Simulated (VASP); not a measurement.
Runs of VASP 6.6.1 on MgRh. It takes space group Pm-3m (No. 221, cubic). Conventional cell: a = 3.099 Å, b = 3.099 Å, c = 3.099 Å, α = 90.00°, β = 90.00°, γ = 90.00°. Rh (site symmetry m-3m) has 8 Mg at 2.68 Å as nearest neighbours. Mg (site symmetry m-3m) has 8 Rh at 2.68 Å as nearest neighbours. 

| task | level | potentials or basis | spin | k mesh | smearing | gap on the mesh (eV) | pressure (GPa) |
| --- | --- | --- | --- | --- | --- | --- | --- |
| electric field gradients | vdW-DF2 | VASP PAW PBE potentials, release 54 (Rh_pv, Mg) | off | 9 × 9 × 9 | gaussian 0.05 eV | none | (a) |
| density of states | PBE+MBD-FI | VASP PAW PBE potentials, release 64 (Rh_pv, Mg) | SOC, no magnetisation | 7 × 7 × 7 | methfessel-paxton 0.1 eV | - | -4.7 |
| single point | LDA | VASP PAW LDA potentials, release 64 (Rh_pv, Mg_pv) | off | 9 × 9 × 9 | gaussian 0.05 eV | none | -6.1 |
| optical spectrum | PBEsol+D3 | VASP PAW PBE potentials, release 64 (Rh_pv, Mg) | off | 9 × 9 × 9 | methfessel-paxton 0.2 eV | none | -5.9 |

Alike in all rows: cell as given; cutoff (eV) 520.

**Question.** Estimate the missing entries.

**Answer.** (a) 8.8.

Caveats: the PAW data sets were made with another functional, which shifts forces and pressure a little (some runs); spectra need much finer meshes, so this one isn't converged (some runs); independent-particle spectra lack excitons (some runs); the intraband (Drude) part of a metal's response may be missing (some runs); pairwise dispersion overbinds metals, which lowers pressure and volume (some runs).

A k mesh can miss the band edges, and rows without SOC leave out spin-orbit coupling on Rh.

A gap of «none» marks a metal or a gap under the smearing width.

The runs don't all hold the same shells in valence.

Time and hardware: 4 timed runs behind this (inputs of 2 atoms) took 12 s to 2.1 min of wall time each, on one MPI rank of Intel Xeon Platinum 8488C (Sapphire Rapids). Among them: LDA single point, 12 s. The hosts were shared with other jobs.
